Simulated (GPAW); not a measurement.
A run of GPAW 26.7.0:

run.py

```python
from ase import Atoms
from ase.dft.bandgap import bandgap
from ase.io import write
from gpaw import GPAW, PW
from gpaw.response.df import DielectricFunction

atoms = Atoms(['Ir', 'Nb'],
              cell=[[2.850347435, 0.0, 0.0],
                    [0.0, 2.850347435, 0.0],
                    [0.0, 0.0, 3.861]],
              scaled_positions=[[0.0, 0.0, 0.0],
                                [0.5, 0.5, 0.5]],
              pbc=True)

calc = GPAW(mode=PW(500),
            xc='LDA',
            kpts={'size': (8, 8, 6), 'gamma': True},
            occupations={'name': 'fermi-dirac', 'width': 0.05},
            nbands=27,
            convergence={'density': 1e-06},
            maxiter=150,
            txt='gpaw.txt')
atoms.calc = calc
energy = atoms.get_potential_energy()
calc.write('gs.gpw')
write('result.traj', atoms)
print(f'Energy: {energy:.6f} eV')
print('Fermi level:', round(calc.get_fermi_level(), 4), 'eV')
print(f'Gap: {bandgap(calc)[0]:.4f} eV, direct: {bandgap(calc, direct=True)[0]:.4f} eV')

dense = calc.fixed_density(kpts={'size': (21, 21, 15), 'gamma': True},
                           nbands=40, convergence={'bands': 34, 'eigenstates': 1e-7},
                           update_fermi_level=True, txt='dense.txt')
dense.write('dense.gpw', mode='all')

df = DielectricFunction('dense.gpw', frequencies={'type': 'nonlinear', 'domega0': 0.05, 'omega2': 10},
                        eta=0.1, ecut=50, nbands=34, rate='eta', txt='df.txt')
for direction in ['x', 'z']:
    df.get_dielectric_function(xc='RPA', direction=direction, filename=f'df_{direction}.csv')
```

Potentials or basis: the program's PAW data sets (release 1.2.1) made for this functional, pw.

Launch:

```console
$ OMP_NUM_THREADS=1 python run.py
```

Hardware: 1 thread of Arm Neoverse V1, on a shared host.

Question: How long does it take, and how much memory?

Answer: It took 6.6 min on 1 thread of Arm Neoverse V1 (shared host), peak memory 0.72 GiB. Counts: scf iterations 27, plane waves 812, bands 27, k points 60.
